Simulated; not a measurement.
**Random displacements in GaN**

Method: DFT PBE, scalar-relativistic, plane waves, PAW. Cutoff 420 eV, Γ-centred 12×12×6 k-points, Gaussian smearing of 0.05 eV. No spin polarisation. Energies are free energies at this smearing, counted from the undisturbed cell; pressure is positive in compression.

The undisturbed cell (relaxed at this level):

```
Ga N
1.0
     3.21843    0.00000    0.00000
    -1.60921    2.78724    0.00000
     0.00000    0.00000    5.24303
Ga N
2 2
Direct
  0.33333 0.66667 0.99913
  0.66667 0.33333 0.49913
  0.33333 0.66667 0.37587
  0.66667 0.33333 0.87587
```

The atoms are displaced (Å, in the unstrained cell):

```csv
atom,ux,uy,uz
Ga1,-0.024,-0.228,0.158
Ga2,0.056,0.311,-0.136
N3,-0.313,0.086,0.107
N4,0.281,-0.169,-0.130
```

The cell is not strained.

Question: What are the energy change, the stress and the forces?

Answer: ΔE = 1098.6 meV/atom; stress (xx, yy, zz, yz, xz, xy; compression positive) (60.25, 15.87, 5.64, -8.93, -16.58, 42.87) GPa; gap on the mesh 0.44 eV.
```
atom Fx (eV/Å) Fy Fz
 Ga1       1.91   1.71  -2.58
 Ga2     -15.91  -9.75   7.52
  N3      16.65   8.96  -6.29
  N4      -2.65  -0.92   1.35
```

Cost: 1 run of about 0.33 core-minutes, on Intel Xeon 6975P-C (Granite Rapids) (shared hosts).